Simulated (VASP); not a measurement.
# HfO2 (Fm-3m) in VASP: further runs, part 3 of 3

VASP 6.6.1.

### 6 Dielectric tensor, PBE

INCAR

```
ALGO = Normal ; EDIFF = 1E-8
ENCUT = 500 ; GGA = PE
ISIF = 2 ; ISMEAR = 0
LASPH = T ; LCHARG = F
LEPSILON = T ; LREAL = F
LWAVE = F ; NELM = 100
PREC = Accurate ; SIGMA = 0.01
```

KPOINTS

```
k-points
0
Gamma
  9 9 9
```

POSCAR

```
HfO2
1.0
    0.0000000000      2.5575000000      2.5575000000
    2.5575000000      0.0000000000      2.5575000000
    2.5575000000      2.5575000000      0.0000000000
Hf O
1 2
Direct
    0.0000000000      0.0000000000      0.0000000000
    0.7500000000      0.7500000000      0.7500000000
    0.2500000000      0.2500000000      0.2500000000
```

Potentials or basis: VASP PAW PBE potentials, release 64 (Hf_pv, O).

The run is started by

```bash
$ cat potpaw_PBE.64/Hf_pv/POTCAR potpaw_PBE.64/O/POTCAR > POTCAR
$ mpirun -np 1 vasp_std > vasp.out
```

OUTCAR:

```text
EDIFF = 1E-8
   ENCUT = 500
   GGA = PE
   ISIF = 2
   ISMEAR = 0
   LASPH = T
   LEPSILON = T
   LREAL = F
   NELM = 100
   PREC = Accurate

 Found     35 irreducible k-points:

 Following reciprocal coordinates:
            Coordinates               Weight
  0.000000  0.000000  0.000000      1.000000
  0.111111  0.000000  0.000000      8.000000
  0.222222  0.000000  0.000000      8.000000
  0.333333  0.000000  0.000000      8.000000
  0.444444  0.000000  0.000000      8.000000
  0.111111  0.111111  0.000000      6.000000
   k-points           NKPTS =     35   k-points in BZ     NKDIM =     35   number of bands    NBANDS=     15
   number of dos      NEDOS =    301   number of ions     NIONS =      3
   total plane-waves  NPLWV =  21952
   dimension x,y,z NGX =    28 NGY =   28 NGZ =   28
   dimension x,y,z NGXF=    56 NGYF=   56 NGZF=   56
   ions per type =               1   2
   NGX,Y,Z   is equivalent  to a cutoff of  12.87, 12.87, 12.87 a.u.
   NGXF,Y,Z  is equivalent  to a cutoff of  25.74, 25.74, 25.74 a.u.
 SYSTEM =  unknown system
   PREC   = accura    normal or accurate (medium, high low for compatibility)
   ISTART =      0    job   : 0-new  1-cont  2-samecut
   ICHARG =      2    charge: 1-file 2-atom 10-const
   ISPIN  =      1    spin polarized calculation?
   LNONCOLLINEAR =      F non collinear calculations
   LSORBIT =      F    spin-orbit coupling
   LASPH  =      T    aspherical Exc in radial PAW
   ENCUT  =  500.0 eV  36.75 Ry    6.06 a.u.   6.59  6.59  6.59*2*pi/ulx,y,z
   NELM   =    100;   NELMIN=  2; NELMDL= -5     # of ELM steps
   EDIFF  = 0.1E-07   stopping-criterion for ELM
   LREAL  =      F    real-space projection
   EDIFFG = 0.1E-06   stopping-criterion for IOM
   NSW    =      0    number of steps for IOM
   IBRION =     -1    ionic relax: 0-MD 1-quasi-New 2-CG
   NFREE  =      0    steps in history (QN), initial steepest desc. (CG)
   ISIF   =      2    stress and relaxation
   ISYM   =      2    0-nonsym 1-usesym 2-fastsym
   POTIM  = 0.5000    time-step for ionic-motion
   TEBEG  =    0.0;   TEEND  =   0.0 temperature during run
   PSTRESS=    0.0 pullay stress
   NELECT =      22.0000    total number of electrons
   NUPDOWN=      -1.0000    fix difference up-down
   EMIN   =  10.00;   EMAX   =-10.00  energy-range for DOS
   EFERMI =   0.00;   METHOD = LEGACY
   ISMEAR =     0;   SIGMA  =   0.01  broadening in eV -4-tet -1-fermi 0-gaus
   EFERMI_NEDOS =   21; number of points for ismear=-14 and -15
   IALGO  =     38    algorithm
   IMIX   =      4    mixing-type and parameters
     AMIX     =   0.40;   BMIX     =  1.00
     AMIX_MAG =   1.60;   BMIX_MAG =  1.00
  volume/ion in A,a.u.               =      11.15        75.26
  Fermi-wavevector in a.u.,A,eV,Ry     =   1.423607  2.690227 27.574337  2.026657
  Thomas-Fermi vector in A             =   2.544186
   LORBIT       =      0    0 simple, 1 ext, 2 COOP (PROOUT), +10 PAW based schemes
   GGA     = PE    functional components
   LHFCALC =     F    Hartree Fock is set to
   AEXX    =    0.0000 exact exchange contribution
   IVDW    =     0    specifies the selected vdW correction
   LEPSILON=     T    determine dielectric tensor
   LRPA    =     F    only Hartree local field effects (RPA)
 non-spin polarized calculation
 Gauss-broadening in eV      SIGMA  =   0.01
  energy-cutoff  :      500.00
  volume of cell :       33.46
 maximum number of plane-waves:       869
   NGX = 13   NGY = 13   NGZ = 13

--------------------------------------- Ionic step        1  -------------------------------------------
[... 124 lines left out ...]
  Total       -1.2691009     -1.2691009     -1.2691009      0.0000000      0.0000000     -0.0000000
  in kB      -60.7756779    -60.7756779    -60.7756779      0.0000000      0.0000000     -0.0000000
  external PRESSURE =     -60.7756779 kB  Pullay stress =       0.0000000 kB

 VOLUME and BASIS-vectors are now :
 -----------------------------------------------------------------------------
  energy-cutoff  :      500.00
  volume of cell :       33.46
      direct lattice vectors                 reciprocal lattice vectors
     0.000000000  2.557500000  2.557500000    -0.195503421  0.195503421  0.195503421
     2.557500000  0.000000000  2.557500000     0.195503421 -0.195503421  0.195503421
     2.557500000  2.557500000  0.000000000     0.195503421  0.195503421 -0.195503421

 POSITION                                       TOTAL-FORCE (eV/Angst)
 -----------------------------------------------------------------------------------
      0.00000      0.00000      0.00000         0.000000     -0.000000     -0.000000
      3.83625      3.83625      3.83625        -0.000000      0.000000      0.000000
      1.27875      1.27875      1.27875         0.000000     -0.000000     -0.000000
 -----------------------------------------------------------------------------------
    total drift:                                0.000000      0.000000      0.000000

  FREE ENERGIE OF THE ION-ELECTRON SYSTEM (eV)
  ---------------------------------------------------
  free  energy   TOTEN  =       -30.2336598375 eV

  energy  without entropy=      -30.2336598375  energy(sigma->0) =      -30.23365984

 HEAD OF MICROSCOPIC STATIC DIELECTRIC TENSOR (INDEPENDENT PARTICLE, excluding Hartree and local field effects)
 ------------------------------------------------------
           5.394573     0.000000     0.000000
           0.000000     5.394573     0.000000
          -0.000000    -0.000000     5.394573
 ------------------------------------------------------

 Free energy of the ion-electron system (eV)
  ---------------------------------------------------
  ---------------------------------------------------
  free energy    TOTEN  =        -0.42311254 eV

  energy without entropy =       -0.42311254

------------------------ aborting loop because EDIFF is reached ----------------------------------------

--------------------------------------- Ionic step        2  -------------------------------------------

------------------------ aborting loop because EDIFF is reached ----------------------------------------

--------------------------------------- Ionic step        3  -------------------------------------------

 Free energy of the ion-electron system (eV)
  ---------------------------------------------------
  ---------------------------------------------------
  free energy    TOTEN  =        -0.42311252 eV

  energy without entropy =       -0.42311252

------------------------ aborting loop because EDIFF is reached ----------------------------------------

 PIEZOELECTRIC TENSOR FIELD DIRECTION 3  (e Angst)
 -----------------------------------------------------------------------------
     0.00000  0.00000 -0.00000           ( -0.00000  0.00000 -0.00000)
     0.00000  0.00000 -0.00000           (  0.00000 -0.00000 -0.00000)
    -0.00000  0.00000 -0.00038           ( -0.00000 -0.00000  0.00000)

 PIEZOELECTRIC TENSOR FIELD DIRECTION 3  (C/m^2)
 -----------------------------------------------------------------------------
     0.00000  0.00000 -0.00000
     0.00000  0.00000 -0.00000
    -0.00000  0.00000 -0.00018

 MACROSCOPIC STATIC DIELECTRIC TENSOR (including local field effects in DFT)
 ------------------------------------------------------
           5.272073    -0.000000    -0.000000
          -0.000000     5.272073     0.000000
          -0.000000    -0.000000     5.272073
 ------------------------------------------------------

 PIEZOELECTRIC TENSOR (including local field effects)  for field in x, y, z        (e  Angst)
          XX          YY          ZZ          XY          YZ          ZX
  --------------------------------------------------------------------------------
  x     0.00000     0.00000     0.00000     0.00000     0.00000     0.00000
  y     0.00000     0.00000     0.00000     0.00000     0.00000     0.00000
  z     0.00000     0.00000     0.00000     0.00000     0.00000     0.00000

 PIEZOELECTRIC TENSOR (including local field effects)  for field in x, y, z        (C/m^2)
          XX          YY          ZZ          XY          YZ          ZX
  --------------------------------------------------------------------------------
  x     0.00000     0.00000     0.00000     0.00000     0.00000     0.00000
  y     0.00000     0.00000     0.00000     0.00000     0.00000     0.00000
  z     0.00000     0.00000     0.00000     0.00000     0.00000     0.00000

 BORN EFFECTIVE CHARGES (including local field effects) (in |e|, cummulative output)
 ---------------------------------------------------------------------------------
 ion    1
    1     5.50902     0.00000     0.00000
    2     0.00000     5.50902     0.00000
    3     0.00000     0.00000     5.50902
 ion    2
    1    -2.75451     0.00000     0.00000
    2     0.00000    -2.75451     0.00000
    3     0.00000     0.00000    -2.75451
 ion    3
    1    -2.75451     0.00000     0.00000
    2     0.00000    -2.75451     0.00000
    3     0.00000     0.00000    -2.75451
```

OSZICAR:

```text
N       E                     dE             d eps       ncg     rms          rms(c)
DAV:   1     0.100459295346E+03    0.10046E+03   -0.12775E+04  1050   0.140E+03
DAV:   2    -0.321775821813E+02   -0.13264E+03   -0.12898E+03  1288   0.317E+02
DAV:   3    -0.360419376479E+02   -0.38644E+01   -0.38601E+01  1351   0.543E+01
[... 12 lines left out ...]
RMM:   8    -0.423094678476E+00   -0.61177E-04   -0.36016E-07  3839   0.480E-03    0.683E-04
RMM:   9    -0.423114252849E+00   -0.19574E-04   -0.49973E-08  3775   0.159E-03    0.246E-04
RMM:  10    -0.423112341551E+00    0.19113E-05   -0.34389E-08  3787   0.360E-04    0.795E-05
RMM:  11    -0.423112828830E+00   -0.48728E-06   -0.53970E-08  3316   0.198E-04    0.386E-05
RMM:  12    -0.423112507100E+00    0.32173E-06   -0.80710E-08  1954   0.610E-05    0.116E-05
RMM:  13    -0.423112521037E+00   -0.13937E-07   -0.66418E-08  1389   0.559E-05    0.229E-06
```

stdout:

```text
POSCAR found type information on POSCAR HfO
 POSCAR found :  2 types and       3 ions
 scaLAPACK will be used
 LDA part: xc-table for (Slater+PW92), standard interpolation
 POSCAR, INCAR and KPOINTS ok, starting setup
 FFT: planning ... GRIDC
 FFT: planning ... GRID_SOFT
 FFT: planning ... GRID
 WAVECAR not read
 entering main loop
 Linear response reoptimize wavefunctions to high precision
 Linear response G [H, r] |phi>, progress :
  Direction:   1
 Linear response G [H, r] |phi>, progress :
  Direction:   2
 Linear response G [H, r] |phi>, progress :
  Direction:   3
 Linear response to external field (no local field effect), progress :
  Direction:   1
 dielectric tensor                  component  1 :     5.528     0.053    -0.079
 Linear response to external field (no local field effect), progress :
  Direction:   2
 dielectric tensor                  component  2 :     0.053     4.977     0.084
 Linear response to external field (no local field effect), progress :
  Direction:   3
 dielectric tensor                  component  3 :    -0.079     0.084     5.679
 Linear response to external field, progress :
  Direction:   1
 dielectric tensor                  component  1 :     5.272     0.050     0.008
 Linear response to external field, progress :
  Direction:   2
 dielectric tensor                  component  2 :     0.057     5.272    -0.022
 Linear response to external field, progress :
  Direction:   3
 dielectric tensor                  component  3 :     0.009     0.025     5.272
 Born effective charges drift removed
```

Run time: 1.9 min. Hardware: 1 thread of Intel Xeon 6975P-C (Granite Rapids), shared host; peak memory 0.24 GiB.

These settings aren't checked as converged: the numbers below hold their error.

Results:

| Quantity | Value |
| --- | --- |
| Band gap on the k mesh | 3.84 eV, indirect (least direct gap 3.95 eV) |
| Electronic dielectric tensor (diagonal) | 5.27 |
| Born charges (mean of the diagonal) | Hf +5.51; O -2.75 e |

Caveat: spin-orbit coupling is left out, which moves the levels of the heavy elements; an odd mesh through Γ misses points on the zone boundary, where band edges often lie.

### 7 The reference run

An earlier run on the cell as given: functional PBE; potentials or basis VASP PAW PBE potentials, release 64 (Hf_pv, O); cutoff 520 eV; k mesh 9 × 9 × 9; occupations fermi-dirac, width 0.05 eV; no spin polarisation.

- Pressure: -6.0 GPa
- Band gap on the k mesh: 3.84 eV, indirect (least direct gap 3.95 eV)
